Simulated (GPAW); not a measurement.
# LuP (Fm-3m) in GPAW: reference runs

Aim: a first look at LuP with PBE, on the cell as given.

Everything below comes from runs of GPAW 26.7.0. Logs are shortened: lines on timing, memory, paths and dates and some standing lists are left out, and cuts for length are marked. The log counts tension as positive stress, the text compression.

### 1 The structure

The structure is cubic, space group Fm-3m (No. 225). The conventional cell has a = 5.524 Å, b = 5.524 Å, c = 5.524 Å, α = 90.00°, β = 90.00°, γ = 90.00°. Lu (site symmetry m-3m) has 6 P at 2.76 Å as nearest neighbours. P (site symmetry m-3m) is surrounded by 6 Lu at 2.76 Å.

The cell comes from a database or a generator and needn't be the stable form of this composition.

### 2 Single point, PBE

run.py

```python
from ase import Atoms
from ase.dft.bandgap import bandgap
from ase.io import write
from ase.units import Bohr, GPa
from gpaw import GPAW, PW
from gpaw.elf import elf_from_dft_calculation

atoms = Atoms(['Lu', 'P'],
              cell=[[0.0, 2.7618574834, 2.7618574834],
                    [2.7618574834, 0.0, 2.7618574834],
                    [2.7618574834, 2.7618574834, 0.0]],
              scaled_positions=[[0.0, 0.0, 0.0],
                                [0.5, 0.5, 0.5]],
              pbc=True)

calc = GPAW(mode=PW(800),
            xc='PBE',
            kpts={'size': (8, 8, 8), 'gamma': True},
            occupations={'name': 'fermi-dirac', 'width': 0.05},
            nbands=29,
            convergence={'density': 1e-05, 'energy': 1e-05},
            maxiter=150,
            txt='gpaw.txt')
atoms.calc = calc
energy = atoms.get_potential_energy()
forces = atoms.get_forces()
stress = atoms.get_stress()
calc.write('gs.gpw')
write('result.traj', atoms)
print(f'Energy: {energy:.6f} eV')
print('Forces (eV/A):')
print(forces.round(4))
print('Stress (GPa):', (stress / GPa).round(3))
print('Fermi level:', round(calc.get_fermi_level(), 4), 'eV')
print(f'Gap: {bandgap(calc)[0]:.4f} eV, direct: {bandgap(calc, direct=True)[0]:.4f} eV')

# fields on the real-space grid
write('density.cube', atoms, data=calc.get_pseudo_density() * Bohr**3)
write('potential.cube', atoms, data=calc.get_electrostatic_potential())
write('elf.cube', atoms, data=elf_from_dft_calculation(calc).data)
```

Potentials or basis: GPAW PAW data sets (gpaw-data 1.2.1), pw.

Run with:

```bash
$ OMP_NUM_THREADS=1 python run.py
```

gpaw.txt:

```text
__  _  _
 | _ |_)|_||  |
 |__||  | ||/\| - 26.7.0

Input parameters:
  mode=PW(ecut=800.0),
  convergence={'density': 1e-05, 'energy': 1e-05},
  kpts=MonkhorstPack(size=(8, 8, 8), gamma=True),
  maxiter=150,
  nbands=29,
  occupations=Occupations(name='fermi-dirac', width=0.05),
  xc=XC(name='PBE')

Diagonalizing LCAO Hamiltonian
Converting LCAO to pw mode

                P

       Lu

Atoms  # Å, Bohr magnetons
|   | symbol |        x |        y |        z |    initial magnetic moments |
|---|--------|----------|----------|----------|-----------------------------|
| 0 |     Lu | 0.000000 | 0.000000 | 0.000000 | ( 0.0000,  0.0000,  0.0000) |
| 1 |      P | 2.761857 | 2.761857 | 2.761857 | ( 0.0000,  0.0000,  0.0000) |

Unit cell  # Å
| periodic |        x |        y |        z |  lengths |    angles |
|----------|----------|----------|----------|----------|-----------|
|      yes | 0.000000 | 2.761857 | 2.761857 | 3.905856 | 60.000000 |
|      yes | 2.761857 | 0.000000 | 2.761857 | 3.905856 | 60.000000 |
|      yes | 2.761857 | 2.761857 | 0.000000 | 3.905856 | 60.000000 |

Number of symmetries: 48
Symmetry operations  # r_c * U_cc + t_c -> r_c
|    | kind |            matrix            |
|----|------|------------------------------|
|  0 |  σ   |  1, 0, 0,  1, 0,-1,  1,-1, 0 |
|  1 |  C2  |  1, 0, 0,  1,-1, 0,  1, 0,-1 |
|  2 |  E   |  1, 0, 0,  0, 1, 0,  0, 0, 1 |
|  3 |  σ   |  1, 0, 0,  0, 0, 1,  0, 1, 0 |
|  4 |  C4  |  1, 0,-1,  1, 0, 0,  1,-1, 0 |
|  5 |  S6  |  1, 0,-1,  1,-1, 0,  1, 0, 0 |
|  6 |  σ   |  1, 0,-1,  0, 1,-1,  0, 0,-1 |
|  7 |  C3  |  1, 0,-1,  0, 0,-1,  0, 1,-1 |
|  8 |  S6  |  1,-1, 0,  1, 0, 0,  1, 0,-1 |
|  9 |  C4  |  1,-1, 0,  1, 0,-1,  1, 0, 0 |
| 10 |  C3  |  1,-1, 0,  0,-1, 1,  0,-1, 0 |
| 11 |  σ   |  1,-1, 0,  0,-1, 0,  0,-1, 1 |
| 12 |  σ   |  0, 1, 0,  1, 0, 0,  0, 0, 1 |
| 13 |  C4  |  0, 1, 0,  0, 1,-1, -1, 1, 0 |
| 14 |  C3  |  0, 1, 0,  0, 0, 1,  1, 0, 0 |
| 15 |  S6  |  0, 1, 0, -1, 1, 0,  0, 1,-1 |
| 16 |  C2  |  0, 1,-1,  1, 0,-1,  0, 0,-1 |
| 17 |  σ   |  0, 1,-1,  0, 1, 0, -1, 1, 0 |
| 18 |  S4  |  0, 1,-1,  0, 0,-1,  1, 0,-1 |
| 19 |  C4  |  0, 1,-1, -1, 1, 0,  0, 1, 0 |
| 20 |  C3  |  0, 0, 1,  1, 0, 0,  0, 1, 0 |
| 21 |  σ   |  0, 0, 1,  0, 1, 0,  1, 0, 0 |
| 22 |  S6  |  0, 0, 1,  0,-1, 1, -1, 0, 1 |
| 23 |  C4  |  0, 0, 1, -1, 0, 1,  0,-1, 1 |
| 24 |  S4  |  0, 0,-1,  1, 0,-1,  0, 1,-1 |
| 25 |  C3  |  0, 0,-1,  0, 1,-1,  1, 0,-1 |
| 26 |  C2  |  0, 0,-1,  0,-1, 0, -1, 0, 0 |
| 27 |  S6  |  0, 0,-1, -1, 0, 0,  0,-1, 0 |
| 28 |  S4  |  0,-1, 1,  1,-1, 0,  0,-1, 0 |
| 29 |  C4  |  0,-1, 1,  0, 0, 1, -1, 0, 1 |
| 30 |  C2  |  0,-1, 1,  0,-1, 0,  1,-1, 0 |
| 31 |  σ   |  0,-1, 1, -1, 0, 1,  0, 0, 1 |
| 32 |  C3  |  0,-1, 0,  1,-1, 0,  0,-1, 1 |
| 33 |  S6  |  0,-1, 0,  0, 0,-1, -1, 0, 0 |
| 34 |  S4  |  0,-1, 0,  0,-1, 1,  1,-1, 0 |
| 35 |  C2  |  0,-1, 0, -1, 0, 0,  0, 0,-1 |
| 36 |  C2  | -1, 1, 0,  0, 1, 0,  0, 1,-1 |
| 37 |  S6  | -1, 1, 0,  0, 1,-1,  0, 1, 0 |
| 38 |  S4  | -1, 1, 0, -1, 0, 1, -1, 0, 0 |
| 39 |  C3  | -1, 1, 0, -1, 0, 0, -1, 0, 1 |
| 40 |  S6  | -1, 0, 1,  0, 0, 1,  0,-1, 1 |
| 41 |  C2  | -1, 0, 1,  0,-1, 1,  0, 0, 1 |
| 42 |  C3  | -1, 0, 1, -1, 1, 0, -1, 0, 0 |
| 43 |  S4  | -1, 0, 1, -1, 0, 0, -1, 1, 0 |
| 44 |  C2  | -1, 0, 0,  0, 0,-1,  0,-1, 0 |
| 45 |  i   | -1, 0, 0,  0,-1, 0,  0, 0,-1 |
| 46 |  σ   | -1, 0, 0, -1, 1, 0, -1, 0, 1 |
| 47 |  C2  | -1, 0, 0, -1, 0, 1, -1, 1, 0 |

BZ-sampling:
  Number of BZ points: 512
  Number of IBZ points: 29

  Monkhorst-Pack size: [8, 8, 8]
  Monkhorst-Pack shift: [0.0625, 0.0625, 0.0625]

K-points  # in reciprocal-cell coordinates
|     |                                coordinates |     weight |
|-----|--------------------------------------------|------------|
|   0 | (  0.00000000,   0.00000000,   0.00000000) | 0.00195312 |
|   1 | (  0.12500000,   0.12500000,   0.00000000) | 0.01171875 |
|   2 | (  0.12500000,   0.12500000,   0.12500000) | 0.01562500 |
|   3 | (  0.25000000,   0.12500000,   0.12500000) | 0.02343750 |
|   4 | (  0.25000000,   0.25000000,   0.00000000) | 0.01171875 |
|   5 | (  0.25000000,   0.25000000,   0.12500000) | 0.04687500 |
|   6 | (  0.25000000,   0.25000000,   0.25000000) | 0.01562500 |
|   7 | (  0.37500000,   0.25000000,  -0.37500000) | 0.04687500 |
|   8 | (  0.37500000,   0.25000000,   0.12500000) | 0.04687500 |
|   9 | (  0.37500000,   0.25000000,   0.25000000) | 0.04687500 |
| ... |                                            |            |
|  28 | (  0.50000000,   0.50000000,   0.50000000) | 0.00781250 |

Plane wave coefficients: 2200
Cutoff: 800.0 eV

Spin-components: 1 (collinear spins)
Bands:           29
Projectors:      13
Spin-degeneracy: 2
Datatype:        complex128

Density:
  Valence electrons: 30.0
  Components: 1
  Grid points: [27 27 27]
  Charge: 0.0  # |e|

Potential:
  Grid points: [27 27 27]

species:
  Lu:
    name:    Lutetium
    Z:       71.0
    valence: 25
    core:    46
    charge:  0.0  # [|e|]
    compensation charges:
      type: gauss
      rc: 0.35  # [Å]
      lmax: 2
    cutoffs:
      filter: 1.17  # [Å]
      core: 1.59  # [Å]
    projectors
    | kind |    occ | energy [eV] | rcut [Å] |
    |------|--------|-------------|----------|
    |   5s |  2.000 |     -61.058 |    1.164 |
    |   6s |  2.000 |      -4.659 |    1.164 |
    |   5p |  6.000 |     -31.661 |    1.164 |
    |   6p |  0.000 |      -1.345 |    1.164 |
    |   5d |  1.000 |      -1.749 |    1.164 |
    |   4f | 14.000 |      -9.614 |    1.164 |
    |    d |        |      25.463 |    1.164 |
    |    f |        |      17.597 |    1.164 |

    Using partial waves for Lu as LCAO basis

  P:
    name:    Phosphorus
    Z:       15.0
    valence: 5
    core:    10
    charge:  0.0  # [|e|]
    compensation charges:
      type: gauss
      rc: 0.30  # [Å]
      lmax: 2
    cutoffs:
      filter: 1.69  # [Å]
      core: 1.81  # [Å]
    projectors
    | kind |    occ | energy [eV] | rcut [Å] |
    |------|--------|-------------|----------|
    |   3s |  2.000 |     -13.968 |    0.953 |
    |   3p |  3.000 |      -5.506 |    0.953 |
    |    s |        |      13.244 |    0.953 |
    |    p |        |      21.705 |    0.953 |
    |    d |        |       0.000 |    0.953 |

    Using partial waves for P as LCAO basis

Reference energy: -405590.148806  # eV

eigensolver:
  PPCG
  Converge bands: occupied
  niter=2

density mixing:
  MSR1-Mixer
  Pratt-step length: 0.05
  Maximum mixing coefficient: 0.75
  Old densities: 10
  SVD Regularization: 0.005
  Good broyden scale: 1.0
  Trust region scale: 1.0
  Backstep threshold: 4.0
  History deletion threshold: 6.0
  Fourier metric: weight=20.0, sigma=0.015

occupation numbers:
  Fermi-Dirac:
    width: 0.0500  # eV

poisson solver:
  ecut: 6400.0  # eV

xc functional:
[... 9 lines left out ...]
|iter     | |      energy | eigst |  dens |
|---------|-|-------------|-------|-------|
|iter:   1| |  -13.085443 | -0.71 |       |
|iter:   2| |  -12.941488 | -2.86 | -1.29 |
|iter:   3| |  -12.543461 | -1.91 | -1.34 |
|iter:   4| |  -12.550491 | -3.76 | -1.88 |
|iter:   5| |  -12.554012 | -3.44 | -2.19 |
|iter:   6| |  -12.553989 | -5.08 | -3.27 |
|iter:   7| |  -12.553985c| -6.58 | -3.80 |
|iter:   8| |  -12.553985c| -7.21 | -4.17 |
|iter:   9| |  -12.553985c| -7.93c| -4.84 |
|iter:  10| |  -12.553985c| -8.37c| -5.29c|

Converged in 10 steps
Energy contributions relative to reference atoms: (reference = -405590.148806)

Energy contributions:
  Kinetic:           9.155133
  Coulomb:          -8.637573
  Zero:             -0.152442
  External:          0.000000
  Xc:              -12.918011
  Entropy:          -0.002184
  Spinorbit:         0.000000
  ----------------------------
  Free energy:     -12.555077
  Extrapolated:    -12.553985

dipole moment: (-25.313152, -25.313152, -25.313152)  # |e|*Ang

Fermi level: 8.216
Eigenvalues  # (at kpt = [0.000, 0.000, 0.000])
| band index |      eig [eV] | occ [0-2] |
|------------|---------------|-----------|
|          0 |       -47.447 |     2.000 |
|        ... |               |           |
|          4 |        -2.794 |     2.000 |
|          5 |         3.817 |     2.000 |
|          6 |         3.817 |     2.000 |
|          7 |         3.817 |     2.000 |
|          8 |         3.866 |     2.000 |
|          9 |         3.923 |     2.000 |
[... 8 lines left out ...]
|         18 |        10.771 |     0.000 |
|         19 |        10.771 |     0.000 |
|        ... |               |           |
|         28 |        27.249 |     0.000 |

No gap
No difference between direct/indirect transitions

Forces  # eV/Ang
|       x |        y |        z |
|---------|----------|----------|
| 0.00000 |  0.00000 | -0.00000 |  # Lu   0
| 0.00000 | -0.00000 |  0.00000 |  # P    1

Stress tensor  # eV/Ang^3
|         x |         y |         z |
|-----------|-----------|-----------|
| -0.001364 |  0.000000 |  0.000000 |
|  0.000000 | -0.001364 | -0.000000 |
|  0.000000 | -0.000000 | -0.001364 |

# Writing to gs.gpw (mode='')
```

stdout:

```text
Energy: -12.553985 eV
Forces (eV/A):
[[ 0.  0. -0.]
 [ 0. -0.  0.]]
Stress (GPa): [-0.219 -0.219 -0.219 -0.     0.     0.   ]
Fermi level: 8.2161 eV
Gap: 0.0000 eV, direct: 0.0000 eV
```

Wall time 43 s (1 thread of Intel Xeon Platinum 8488C (Sapphire Rapids), shared host); peak memory 0.22 GiB.

What came out:

| Property | Result |
| --- | --- |
| Free energy | -12.5551 eV |
| Pressure | 0.2 GPa |
| Band gap on the k mesh | none (metal or under the smearing width) |

Caveat: one-centre terms of the f shell are cut off. Spin-orbit coupling is left out, which matters for the levels of Lu.
